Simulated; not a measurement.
Br2 on a (100) slab of MgO (Fm-3m (No. 225)), 4 planes, outer planes MgO (top) and MgO (bottom), 1 a cell of 35.4 Å², relaxed and still whole (its atoms last):

```
CELL_PARAMETERS angstrom
5.95062 0.00000 0.00000
0.00000 5.95062 0.00000
0.00000 0.00000 24.31158
ATOMIC_POSITIONS crystal
Mg 0.25000 0.25000 0.32906
Mg 0.25000 0.75000 0.32906
Mg 0.75000 0.25000 0.32906
Mg 0.75000 0.75000 0.32906
O 0.50000 0.50000 0.32906
O 0.50000 0.00000 0.32906
O 0.00000 0.50000 0.32906
O 0.00000 0.00000 0.32906
Mg 0.50000 0.50000 0.41560
Mg 0.50000 0.00000 0.41560
Mg 0.00000 0.50000 0.41560
Mg 0.00000 0.00000 0.41560
O 0.75000 0.75000 0.41560
O 0.75000 0.25000 0.41560
O 0.25000 0.75000 0.41560
O 0.25000 0.25000 0.41560
Mg 0.75011 0.74976 0.50156
Mg 0.75007 0.25012 0.50286
Mg 0.24994 0.74983 0.50287
Mg 0.24988 0.25023 0.50240
O 0.99956 0.99947 0.50237
O 0.99951 0.50052 0.50249
O 0.50042 0.99950 0.50232
O 0.50049 0.50050 0.50243
Mg 0.00293 0.00313 0.58921
Mg 0.00318 0.49681 0.58977
Mg 0.49687 0.00323 0.58903
Mg 0.49692 0.49701 0.58947
O 0.25003 0.24993 0.59009
O 0.25019 0.75032 0.58988
O 0.74981 0.24957 0.58974
O 0.74901 0.75200 0.58982
Br 0.80068 0.64620 0.78547
Br 0.77092 0.70823 0.68833
```

Theory: DFT PBE+D3(BJ), scalar-relativistic, plane waves, PAW. Cutoff 420 eV; k points 3×3×1 on the computed 34-atom cell (Γ-centred); Gaussian smearing, width 0.05 eV; no spin polarisation. A dipole correction removes the field between periodic images along c.

It binds with 0.86 eV a molecule against the clean slab and the free molecule (no zero-point or thermal terms); its shortest contact is Br–O 2.41 Å. Take first-order desorption with no barrier to adsorption, no reaction on the face and an assumed prefactor of 10^13 s⁻¹.

Q: How long does a molecule stay at 400 K?

A: τ = ν⁻¹·exp(E/k_BT) with k_BT = 0.0345 eV: E/k_BT = 24.9, so τ ≈ 7×10^-3 s. At about one hit a site a second (10⁻⁶ mbar) the coverage is near τ × 1 s⁻¹, so a layer needs roughly 1×10^-4 mbar.

Q: Where does its peak lie in a desorption experiment heated at 5 K/s?

A: The peak obeys E/(k_B·T_p²) = (ν/β)·exp(−E/k_BT_p). Solving gives T_p ≈ 325 K (E/k_BT_p = 30.7). An error of 0.1 eV in E moves it by about 38 K, and larger molecules have larger prefactors, which lowers it.

Q: Is this physisorption or chemisorption?

A: The tightest contact, Br–Mg 3.04 Å, is 1.16 times the sum of covalent radii, and deformation and lateral interaction add up to +0.10 eV; about 0.10 e cross the plane between them. It lies between the two: closer or more distorted than a van der Waals contact, longer than a covalent bond.

The clean reference is an ideal cut relaxed in this small cell. Real faces with dangling bonds reconstruct or are passivated, and a lower clean face would weaken the binding, shorten τ and lower T_p.

The molecule may also break up before it leaves, which wasn't tried.

Wall times, where recorded: PBE+D3(BJ) cell relaxation (2 atoms), 1.9 s; PBE+D3(BJ) single point (3 runs, 2 to 34 atoms), 1.9 to 25 s each; PBE+D3(BJ) relaxation (4 runs, 2 to 34 atoms), 9 s to 10 min each. They ran on 4 threads of various AMD EPYC and Arm Neoverse processors. Launch command of the longest: `dft run input.yaml --threads 4 --pin off --max-ram 10240MiB --backend cpu --events-out ev --progress --plain --runs-dir out`. Each time covers all that its run computed. The hosts were shared, and the program was a development build.
